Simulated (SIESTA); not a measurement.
## GaP under changes of volume

One of the cells (20.236 Å³/atom); the others are scaled copies at fixed shape and fractional positions:

```xyz
4
Lattice="3.8417 0.0000 0.0000 -1.9209 3.3270 0.0000 0.0000 0.0000 6.3329" Properties=species:S:1:pos:R:3 pbc="T T T"
Ga    0.0000    2.2180    0.0003
Ga    1.9209    1.1090    3.1668
P     0.0000    2.2180    2.3682
P     1.9209    1.1090    5.5346
```

Measurements of this composition are mostly on another form, of space group No. 216.

```yaml
Program: SIESTA 5.4.2
Functional: PBE
Potentials_or_basis: PseudoDojo 0.4 standard (PBE files)
Basis: TZP (energy shift 0.002 Ry; radii capped at 9.5 bohr)
Grid_cutoff: 800 Ry
Energy_shift: 0.002 Ry
k_mesh: 8 × 8 × 4
Occupations: fermi-dirac, width 0.05 eV
Spin: no spin polarisation
```

| volume (Å³/atom) | energy over the lowest point (meV/atom) | pressure (GPa) | gap on the mesh (eV) | largest force (eV/Å) |
| --- | --- | --- | --- | --- |
| 19.022 | ? | ? | ? | ? |
| 19.427 | 35.49 | 7.5 | 1.42 | 0.025 |
| 19.831 | 19.35 | 5.3 | 1.36 | 0.020 |
| 20.236 | 8.45 | 3.4 | 1.31 | 0.012 |
| 20.641 | 2.21 | 1.7 | 1.26 | 0.004 |
| 21.046 | 0.00 | 0.1 | 1.21 | 0.001 |
| 21.450 | 1.42 | -1.2 | 1.16 | 0.005 |

Task: What does the run at 19.022 Å³/atom give?

Result: Energy over the lowest point 57.46 meV/atom; pressure 9.9 GPa; gap on the mesh 1.45 eV; largest force 0.030 eV/Å.

Worked out: A Birch-Murnaghan fit of order 3 (a polynomial in V^(-2/3)) to the other rows has its minimum at 21.08 Å³/atom with B0 = V·E''(V) = 73 GPa and B' = 5.7 at fixed shape and positions, which overstates the stiffness. It gives 57.66 meV/atom at 19.022 Å³/atom, against the run's 57.46, and -dE/dV = 10.1 GPa, against 9.9. A straight line through the other rows of the gap, of slope -2.6 eV per unit of ln V, extrapolates to 1.47 eV, against the run's 1.45.

Energies are extrapolated to zero smearing.

Caveats: semicore shells carry a single zeta, which can move pressures by several GPa and volumes by a few percent; the basis of atomic orbitals isn't converged, which shifts pressures, moduli and gaps.

A mesh can miss the band edges. Spin-orbit coupling on Ga is left out.

Time and hardware: 7 timed runs behind this (PBE single point; inputs of 4 atoms) needed 3.6 to 4 min of wall time each (median 3.7 min), on one thread of Arm Neoverse V1. Launch command of the longest: `siesta GaP.fdf > GaP.out 2>&1`. The hosts were shared with other jobs, which can slow a run.
